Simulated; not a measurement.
Runs of the program on CuO. The typed cell holds 2 atoms: a = 2.993 Å, b = 2.993 Å, c = 2.993 Å, α = 60.00°, β = 60.00°, γ = 60.00°. The cell comes from a database or a generator and needn't be the stable form of this composition.

```csv
task,level,U,cell,cutoff (eV),points for each segment of the path,hubbard projectors,double counting,gap on the mesh (eV),pressure (GPa),relaxed volume (Å³/atom),largest force (eV/Å)
relaxation of cell and atoms,PBEsol+D3(BJ),-,relaxed,420,-,-,-,none,0.0,8.89,-
band structure,PBEsol,-,as given,420,14,-,-,none,(b),-,0.78
band structure,PBEsol+U,Cu d U = 4.5 eV,as given,420,14,ortho-atomic (the default),fll (the default),none,11.3,-,(c)
band structure,BLYP,-,as given,420,14,-,-,none,26.0,-,1.00
band structure,LDA+U,Cu d U = 5.3 eV,as given,420,14,ortho-atomic (the default),fll (the default),none,(a),-,0.95
band structure,LDA+U,Cu d U = 4.5 eV,as given,420,14,ortho-atomic (the default),fll (the default),none,3.8,-,0.89
relaxation of cell and atoms,BLYP+D3(BJ),-,relaxed,420,-,-,-,none,0.0,9.38,-
band structure,PBEsol+U,Cu d U = 5.3 eV,as given,420,14,ortho-atomic (the default),fll (the default),none,(d),-,1.12
density of states,LDA,-,as given,420,-,-,-,none,1.5,-,0.60
band structure,r2SCAN,-,as given,500,14,-,-,none,11.0,-,0.88
band structure,r2SCAN+U,Cu d U = 4.5 eV,as given,500,14,ortho-atomic (the default),fll (the default),none,13.1,-,1.14
```

Alike in all rows: potentials or basis built-in PAW; no spin polarisation; k mesh 11 × 11 × 11; smearing fermi-dirac 0.05 eV.

Q: Fill in the values left out.

A: (a) 4.4; (b) 9.1; (c) 1.07; (d) 11.9.

Caveats: an odd number of electrons without spin polarisation forces a metal; a magnetic or distorted state may lie lower; the run has no spin polarisation; the PAW data sets come from PBE, with cores solved anew for the run's functional, which leaves a small shift of forces and pressure; semilocal functionals often make such compounds metallic where correlation or magnetic order opens a gap, which also shifts bond lengths (some runs); U without spin polarisation on a metal has little footing (some runs); the plane-wave basis is chosen anew once the cell has moved, so the energies of steps on either side of that aren't comparable (some runs).

A k mesh can miss the band edges.

A gap of «none» marks a metal or a gap under the smearing width.

Not every run made on this cell is shown here.

Time and hardware: 11 timed runs behind this (inputs of 2 atoms) took 19 s to 2.4 min of wall time each (median 25 s), on 2 threads of Arm Neoverse V1 or Arm Neoverse V2. For example: BLYP band structure, 19 s; PBEsol band structure, 19 s; LDA+U band structure (2 runs), 23 to 25 s each; r2SCAN band structure, 29 s; BLYP+D3(BJ) cell relaxation, 2.1 min; PBEsol+D3(BJ) cell relaxation, 2.4 min. Launch command: `dft run input.yaml --threads 2 --pin off --max-ram 5632MiB --backend cpu --events-out ev --progress --plain --runs-dir out`. This isn't a like-for-like benchmark. The hosts were shared, and the program was a development build.
